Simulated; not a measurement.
# Ba2TaBiO6: zone-centre modes

These are results of DFT PBE, scalar-relativistic, plane waves, PAW, not measurements. Cutoff 420 eV, Γ-centred 6×6×6 k-points, Gaussian smearing of 0.05 eV. Spin–orbit coupling is left out, which can shift energies with elements as heavy as these. No spin polarisation.

Reference structure (relaxed at this level; it needn't be the usual structure):

```
Ba Ta Bi O
1.0
     0.00000    4.33645    4.33645
     4.33645    0.00000    4.33645
     4.33645    4.33645    0.00000
Ba Ta Bi O
2 1 1 6
Direct
  0.25000 0.25000 0.25000
  0.75000 0.75000 0.75000
  0.50000 0.50000 0.50000
  0.00000 0.00000 0.00000
  0.26932 0.73068 0.73068
  0.73068 0.73068 0.26932
  0.73068 0.26932 0.73068
  0.73068 0.26932 0.26932
  0.26932 0.26932 0.73068
  0.26932 0.73068 0.26932
```

Harmonic modes by finite displacements of 0.02 Å, without the LO–TO term.

At this geometry, is the structure stable against these modes?

No: 6 modes are unstable, the strongest at 132i cm⁻¹.

List the wavenumbers in cm⁻¹.

132i, 132i, 132i, 31i, 31i, 31i, 0, 0, 0, 67, 67, 67, 112, 112, 112, 127, 127, 127, 219, 219, 219, 331, 331, 331, 404, 404, 404, 546, 546, 774.

Cost: 1 run of about 3.7 core-minutes, on Arm Neoverse V1 (shared hosts).